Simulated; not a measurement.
# YCrO4: the effect of functional

Crystal: YCrO4.

```
Y Cr O
1.0
    -3.55600    3.55600    3.12550
     3.55600   -3.55600    3.12550
     3.55600    3.55600   -3.12550
Y Cr O
2 2 8
Direct
  0.75000 0.25000 0.50000
  0.00000 0.00000 0.00000
  0.25000 0.75000 0.50000
  0.50000 0.50000 0.00000
  0.66800 0.85000 0.18200
  0.60000 0.91800 0.68200
  0.66800 0.48600 0.81800
  0.23600 0.91800 0.31800
  0.08200 0.76400 0.68200
  0.15000 0.33200 0.81800
  0.08200 0.40000 0.31800
  0.51400 0.33200 0.18200
```

Alike in all runs:

```yaml
Program: an electronic-structure code
Task: band structure
Potentials_or_basis: built-in PAW
k_mesh: 6 × 6 × 6
Occupations: fermi-dirac, width 0.05 eV
Spin: collinear spin, ferromagnetic start
Starting_moments: "[0.0, 0.0, 3.0, 3.0, 0.0, 0.0, 0.0, 0.0, 0.0, 0.0, 0.0, 0.0] μB"
```

```tsv
functional	cutoff	pressure (GPa)	moment (μB)	largest force (eV/Å)
PBEsol	420 eV (not typed: the program's choice for these potentials)	?	?	?
r2SCAN	500 eV (not typed: the program's choice for these potentials)	2.9	2.00	1.26
LDA	420 eV (not typed: the program's choice for these potentials)	-3.8	1.89	1.02
```

Problem. What does the run with functional PBEsol give?

Solution. Pressure 1.1 GPa; moment 1.99 μB; largest force 1.30 eV/Å.

Caveats: only a ferromagnetic start was run, and an antiferromagnetic order may lie lower in energy; the PAW data sets come from PBE, with cores solved anew for the run's functional, which leaves a small shift of forces and pressure; forces of over 1 eV/Å show positions far from the minimum, so gaps and moduli don't describe the material at rest; the magnetic or orbital state may not be the lowest (some runs).

Wall times with 12 atoms in the input: LDA band structure, 44 s; PBEsol band structure, 47 s; r2SCAN band structure, 71 s. They ran on 4 threads of Arm Neoverse V2. Launch command: `dft run input.yaml --threads 4 --pin off --max-ram 11264MiB --backend cpu --events-out ev --progress --plain --runs-dir out`. This isn't a like-for-like benchmark. The hosts were shared, and the program was a development build.
